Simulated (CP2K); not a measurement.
Runs of CP2K 2026.2 on MnSe. Symmetry: F-43m, No. 216, cubic system. Conventional cell: a = 5.820 Å, b = 5.820 Å, c = 5.820 Å, α = 90.00°, β = 90.00°, γ = 90.00°. Around Se (site symmetry -43m) lie 4 Mn at 2.52 Å. Mn (site symmetry -43m) has 4 Se at 2.52 Å as nearest neighbours. 

```tsv
task	level	potentials or basis	cell	smearing	EPS_DEFAULT	NGRIDS	MULTIPLICITY of the start	ADDED_MOS	points a segment of the path (NPOINTS)	pressure (GPa)	moment (μB)
band structure	r2SCAN	POTENTIAL_UZH Se GTH-SCAN-q6, Mn GTH-SCAN-q15; TZVP-MOLOPT-SCAN-GTH, TZVP-MOLOPT-SR-GTH basis	as given	fermi-dirac 0.0259 eV	1.0E-9	4	6	[13, 18]	10	3.7	5.00
single point	PBEsol	POTENTIAL_UZH Se GTH-PBE-q6; GTH_POTENTIALS Mn GTH-PBE-q15; TZVP-MOLOPT-PBE-GTH, TZVP-MOLOPT-SR-GTH basis	as given	fermi-dirac 0.05 eV	1.0E-10	4	6	[13, 18]	-	1.1	4.92
band structure	SCAN	POTENTIAL_UZH Se GTH-SCAN-q6, Mn GTH-SCAN-q15; TZVP-MOLOPT-SCAN-GTH, TZVP-MOLOPT-SR-GTH basis	as given	fermi-dirac 0.0259 eV	1.0E-10	5	6	[13, 18]	6	(a)	5.00
band structure	TASK	POTENTIAL_UZH Se GTH-SCAN-q6, Mn GTH-SCAN-q15; TZVP-MOLOPT-SCAN-GTH, TZVP-MOLOPT-SR-GTH basis	as given	fermi-dirac 0.01 eV	1.0E-10	4	6	[13, 18]	8	9.2	5.00
single point	PBEsol	POTENTIAL_UZH Se GTH-PBE-q6; GTH_POTENTIALS Mn GTH-PBE-q15; TZVP-MOLOPT-PBE-GTH, TZVP-MOLOPT-SR-GTH basis	as given	fermi-dirac 0.05 eV	1.0E-10	4	8	[13, 20]	-	1.1	4.92
single point	PBEsol	POTENTIAL_UZH Se GTH-PBE-q6; GTH_POTENTIALS Mn GTH-PBE-q15; TZVP-MOLOPT-PBE-GTH, TZVP-MOLOPT-SR-GTH basis	atoms moved at random, drawn with an rms of 0.05 Å	fermi-dirac 0.05 eV	1.0E-10	5	6	[13, 18]	-	1.2	4.92
```

Alike in all rows: spin collinear, ferromagnetic start; k mesh 8 × 8 × 8.

**Question.** Fill in the values left out.

**Answer.** (a) 3.5.

Caveats: the basis of atomic orbitals isn't converged, which shifts pressures, moduli and gaps; a cell with one magnetic atom can't hold antiferromagnetic order, which such compounds often take; the potentials were made for another functional, which shifts forces and pressure (some runs).

Wall times with 2 atoms in the input: PBEsol single point (3 runs), 56 s to 1.7 min each; r2SCAN band structure, 90 s; SCAN band structure, 1.9 min; TASK band structure, 2.2 min. They ran on one thread of Arm Neoverse V2. Launch command of the longest: `OMP_NUM_THREADS=1 cp2k.psmp -i mnse_bands.inp -o mnse_bands.out`. The times give a sense of scale, and aren't a controlled comparison. The hosts were shared with other jobs, which can slow a run.
